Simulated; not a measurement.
## Nb under changes of volume

One of the cells (18.922 Å³/atom); the others are scaled copies at fixed shape and fractional positions:

```
CELL_PARAMETERS angstrom
0.00000 2.11500 2.11500
2.11500 0.00000 2.11500
2.11500 2.11500 0.00000
ATOMIC_POSITIONS crystal
Nb 0.00000 0.00000 0.00000
```

This isn't the form of Nb at room conditions, which is bcc.

| Item | Value |
| --- | --- |
| Program | unnamed code |
| Functional | r2SCAN |
| Potentials or basis | all-electron LAPW, scalar-relativistic |
| Cutoff | 200 eV (chosen from the basis error) |
| Basis error allowed | 0.001 eV/atom |
| k mesh | 11 × 11 × 11 |
| Occupations | fermi-dirac, width 0.05 eV |
| Spin | no spin polarisation |

```csv
volume (Å³/atom),energy over the lowest point (meV/atom),pressure (GPa)
17.786,?,?
18.165,5.52,4.4
18.543,0.00,0.8
18.922,2.52,-2.5
19.300,12.22,-5.4
19.679,28.39,-8.1
20.057,50.50,-10.5
```

**Question.** What does the run at 17.786 Å³/atom give?

**Answer.** Energy over the lowest point 20.20 meV/atom; pressure 8.4 GPa.

Worked out: A Birch-Murnaghan fit of order 3 (a polynomial in V^(-2/3)) to the other rows has its minimum at 18.61 Å³/atom with B0 = V·E''(V) = 163 GPa and B' = 4.0. It gives 19.88 meV/atom at 17.786 Å³/atom, against the run's 20.20, and -dE/dV = 8.1 GPa, against 8.4.

Energies are extrapolated to zero smearing.

The runs don't all hold the same shells in valence.

Cost: 7 timed runs behind this (r2SCAN single point) took 4.5 to 5.5 s of wall time each (median 4.8 s), on one thread of AMD EPYC 7R43 (Zen 3). Launch command: `dft run input.yaml --threads 1 --pin off --max-ram 3072MiB --backend cpu --events-out ev --progress --plain --runs-dir out`. The hosts were shared, so the times are rough. The program was a development build.
